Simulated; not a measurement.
TiS2:

```
Ti S
1.0
     3.41200    0.00000    0.00000
    -1.70600    2.95488    0.00000
     0.00000    0.00000    5.69500
Ti S
1 2
Cartesian
  0.0000 0.0000 0.0000
  1.7060 0.9850 4.2713
  0.0000 1.9699 1.4238
```

| Quantity | Value |
| --- | --- |
| Program | unnamed code |
| Task | relaxation of cell and atoms |
| Functional | revPBE |
| Dispersion | D3(BJ) |
| Potentials or basis | built-in PAW |
| Cutoff | 420 eV (not typed: the program's choice for these potentials) |
| k mesh | 9 × 9 × 5 |
| Occupations | fermi-dirac, width 0.05 eV |
| Spin | no spin polarisation |

At the start: volume 19.14 Å³/atom.

Problem. How do energy, volume and symmetry change on relaxing?

Solution. It ends after 7 steps and the volume is 17.15 Å³/atom (-10.4 %); space group P-3m1 (No. 164, to 0.05 Å).

The path:
| step | energy change (eV) | largest force (eV/Å) | volume (Å³) |
| --- | --- | --- | --- |
| 1 | 0.0000 | 0.0555 | 57.42 |
| 2 | -0.0714 | 0.3553 | 51.15 |
| 3 | -0.0826 | 0.1282 | 51.40 |
| 4 | -0.0843 | 0.0076 | 51.35 |
| 5 | -0.0843 | 0.0028 | 51.50 |
| 6 | -0.0843 | 0.0001 | 51.45 |
| 7 | -0.0837 | 0.0003 | 51.45 |

Final structure:
```yaml
crystal:
  lattice:
    - [3.32894, 0.00000, 0.00000]
    - [-1.66447, 2.88294, 0.00000]
    - [0.00000, 0.00000, 5.36082]
  atoms:
    - { symbol: Ti, position: [0.00000, 0.00000, 0.00000] }
    - { symbol: S, position: [0.66667, 0.33333, 0.73213] }
    - { symbol: S, position: [0.33333, 0.66667, 0.26787] }
```

Caveat: the plane-wave basis is chosen anew once the cell has moved, so the energies of steps on either side of that aren't comparable; the volume moved by -10 % from the deposited cell, more than functionals usually miss; the PAW data sets come from PBE, with cores solved anew for the run's functional, which leaves a small shift of forces and pressure.

The revPBE+D3(BJ) cell relaxation behind this (3 atoms in its input) needed 7.2 s of wall time on 2 threads of Intel Xeon Platinum 8488C (Sapphire Rapids), with a peak memory of 0.44 GiB. Command: `dft run input.yaml --threads 2 --pin off --max-ram 5632MiB --backend cpu --events-out ev --progress --plain --runs-dir out`. The host was shared, and the program was a development build.
